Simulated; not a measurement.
# Two states of CrTe

```
CELL_PARAMETERS angstrom
3.78422 0.00000 0.00000
-1.89211 3.27724 0.00000
0.00000 0.00000 5.79116
ATOMIC_POSITIONS crystal
Cr 0.00000 0.00000 0.00000
Cr 0.00000 0.00000 0.50000
Te 0.33330 0.66670 0.25000
Te 0.66660 0.33330 0.75000
```

Level: PBE; 420 eV; 7×7×4 Γ-centred mesh; fermi-dirac occupations (width 0.1 eV); the program, fixed geometry.

State A: Cr1 up, Cr2 up (collinear spin). State B: Cr1 up, Cr2 down (collinear spin).

Task: Compare the two self-consistent states.

Result: State A is lower by 1.7 meV an atom at zero smearing; in free energy at this smearing B lies -2.4 meV an atom from A. So small a gap isn't resolved on this mesh where a state is a metal.

```
state  free energy (meV/atom)  largest moment in a small sphere (μB)  net moment (μB/cell)  gap on mesh (eV)  pressure (GPa)  largest force (eV/Å)
    A                     2.4                                   2.52                  5.44             metal            17.2                  0.00
    B                     0.0                                   2.46                  0.00             metal            16.8                  0.00
```

Origin: a database entry at a rescaled volume. Caveats: atoms or cell far from equilibrium.

Run times: of two timed runs behind this (inputs of 4 atoms), the shorter took 73 s of wall time and the longer 2.2 min, on one thread (processor not recorded). The program was a development build.
